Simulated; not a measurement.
Runs of the program on BAsO4. It takes space group I-4 (No. 82, tetragonal). The conventional cell has a = 4.458 Å, b = 4.458 Å, c = 6.796 Å, α = 90.00°, β = 90.00°, γ = 90.00°. As (site symmetry -4) has 4 O at 1.66 Å as nearest neighbours. O (site symmetry 1) is surrounded by 1 B at 1.49 Å and 1 As at 1.66 Å. B (site symmetry -4) is surrounded by 4 O at 1.49 Å.

```csv
task,level,spin,cell,k mesh,cutoff (eV),points for each segment of the path,gap on the mesh (eV),pressure (GPa),largest force (eV/Å)
single point,LDA,off,"another cell of the same crystal, with 6 atoms",8 × 8 × 8,420,-,5.04,0.6,1.64
band structure,r2SCAN+rVV10,"SOC, no magnetisation",as given,6 × 6 × 6,500,14,5.85,(a),1.49
single point,LDA,off,as given,8 × 8 × 8,420,-,5.04,0.6,1.64
single point,PBEsol+D4,off,as given,8 × 8 × 8,420,-,5.14,4.6,(b)
```

Alike in all rows: potentials or basis built-in PAW; smearing gaussian 0.05 eV.

Question: Fill in the values left out.

Answer: (a) 2.4; (b) 1.73.

Caveats: the PAW data sets come from PBE, with cores solved anew for the run's functional, which leaves a small shift of forces and pressure; forces of over 1 eV/Å show positions far from the minimum, so gaps and moduli don't describe the material at rest.

A k mesh can miss the band edges, and rows without SOC leave out spin-orbit coupling on As.

Runs at the PBE level aren't shown here.

Cost: 4 timed runs behind this (inputs of 6 atoms) took 9.2 s to 2.8 min of wall time each, on 2 threads of Arm Neoverse V1 or Intel Xeon Platinum 8175M (Skylake/Cascade Lake). For example: LDA single point (2 runs), 9.2 to 10 s each; PBEsol+D4 single point, 10 s. Each time covers all that its run computed. The hosts were shared with other jobs. The program was a development build.
